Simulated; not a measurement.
How fast does O move in C?

Level of theory: DFT PBE, scalar-relativistic, plane waves, PAW. (420 eV cutoff, 4×4×3 k-mesh, Gaussian smearing of 0.10 eV, no spin polarisation)

Host crystal, relaxed:

```xyz
4
Lattice="2.4665 0.0000 0.0000 -1.2333 2.1361 0.0000 0.0000 0.0000 8.4654" Properties=species:S:1:pos:R:3 pbc="T T T"
C     0.0000    0.0000    2.1164
C     0.0000    0.0000    6.3491
C     0.0000    1.4241    2.1164
C     1.2333    0.7120    6.3491
```

In a supercell of 28 host sites, interstitial O hops to an equivalent place, moving 0.67 Å. Climbing-image nudged elastic band at fixed cell; the order of the saddle wasn't checked, and the small cell leaves errors of about a tenth of an eV.

```csv
image,path (Å),E − E(0) (eV)
0,0.00,0.000
1,0.73,0.001
2,1.45,0.016
3,2.18,0.658
4,3.01,0.003
5,3.84,0.001
6,4.67,0.000
```

What are the barriers forward and back, and what attempt frequency does the shape suggest?

Forward 0.66 eV, back 0.66 eV, the ends being level. For a sinusoidal profile E_b sin²(πx/l), with the O atom alone moving, ν = (1/l)√(E_b/2m) = 2.1×10¹³ s⁻¹, within an order of magnitude of the customary 10¹³ s⁻¹; a true prefactor needs the vibrations at the minimum and at the saddle.

With ν = 10¹³ s⁻¹, give the forward jump rate along this one path, the wait 1/k for that jump, the diffusivity D ≈ l²k and the distance √(Dt) covered in an hour at 300, 600 and 1000 K, taking the host as solid throughout.

k = ν exp(−E_b/k_BT):
```json
{"T (K)": "300", "k (1/s)": "89", "wait (s)": "0.011", "D (cm²/s)": "4.0×10⁻¹⁵", "√(Dt) in 1 h (nm)": "38"}
{"T (K)": "600", "k (1/s)": "3.0×10⁷", "wait (s)": "3.4×10⁻⁸", "D (cm²/s)": "1.3×10⁻⁹", "√(Dt) in 1 h (nm)": "2.2×10⁴"}
{"T (K)": "1000", "k (1/s)": "4.8×10⁹", "wait (s)": "2.1×10⁻¹⁰", "D (cm²/s)": "2.2×10⁻⁷", "√(Dt) in 1 h (nm)": "2.8×10⁵"}
```

D = l²k holds for six equivalent jumps in three dimensions (z l²k/6) and is a scale otherwise. Long-range transport needs a connected net of such jumps, and traps slow it. D is that of an interstitial already there. An error of 0.1 eV in the barrier changes k by a factor of 48 at 300 K and 3.2 at 1000 K.

Cost: 1 run of about 54 core-minutes, on Intel Xeon Platinum 8488C (Sapphire Rapids) (shared hosts).